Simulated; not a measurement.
**MgTiH4 under changes of volume**

One of the cells (7.764 Å³/atom); the others are scaled copies at fixed shape and fractional positions:

```xyz
6
Lattice="3.1490 0.0000 0.0000 0.0000 3.1490 0.0000 0.0000 0.0000 4.6977" Properties=species:S:1:pos:R:3 pbc="T T T"
Ti    0.0000    0.0000    0.0000
Mg    1.5745    1.5745    2.3489
H     1.5745    0.0000    1.1064
H     0.0000    1.5745    1.1064
H     1.5745    0.0000    3.5913
H     0.0000    1.5745    3.5913
```

The cell comes from a database or a generator and needn't be the stable form of this composition.

```yaml
Program: an electronic-structure code
Functional: PBE
Potentials_or_basis: built-in PAW
Cutoff: "420 eV (not typed: the program's choice for these potentials)"
k_mesh: 8 × 8 × 6
Occupations: fermi-dirac, width 0.05 eV
Spin: no spin polarisation
```

```csv
volume (Å³/atom),energy over the lowest point (meV/atom),pressure (GPa),largest force (eV/Å)
7.298,?,?,?
7.453,4.47,4.6,0.013
7.609,1.19,2.3,0.010
7.764,0.00,0.2,0.031
7.919,0.71,-1.6,0.051
8.074,3.14,-3.3,0.069
8.230,7.14,-4.9,0.086
```

Question: What does the run at 7.298 Å³/atom give?

Answer: Energy over the lowest point 10.05 meV/atom; pressure 7.1 GPa; largest force 0.038 eV/Å.

Worked out: A Birch-Murnaghan fit of order 3 (a polynomial in V^(-2/3)) to the other rows has its minimum at 7.78 Å³/atom with B0 = V·E''(V) = 97 GPa and B' = 3.9 at fixed shape and positions, which overstates the stiffness. It gives 10.04 meV/atom at 7.298 Å³/atom, against the run's 10.05, and -dE/dV = 7.0 GPa, against 7.1.

Energies are extrapolated to zero smearing.

Timing: 7 timed runs behind this (PBE single point; inputs of 6 atoms) took 0.74 to 1.1 s of wall time each (median 0.76 s), on 2 threads of Intel Xeon Platinum 8581C (Emerald Rapids). Launch command: `dft run input.yaml --threads 2 --pin off --max-ram 5120MiB --backend cpu --events-out ev --progress --plain --runs-dir out`. The hosts were shared, so the times are rough. The program was a development build.
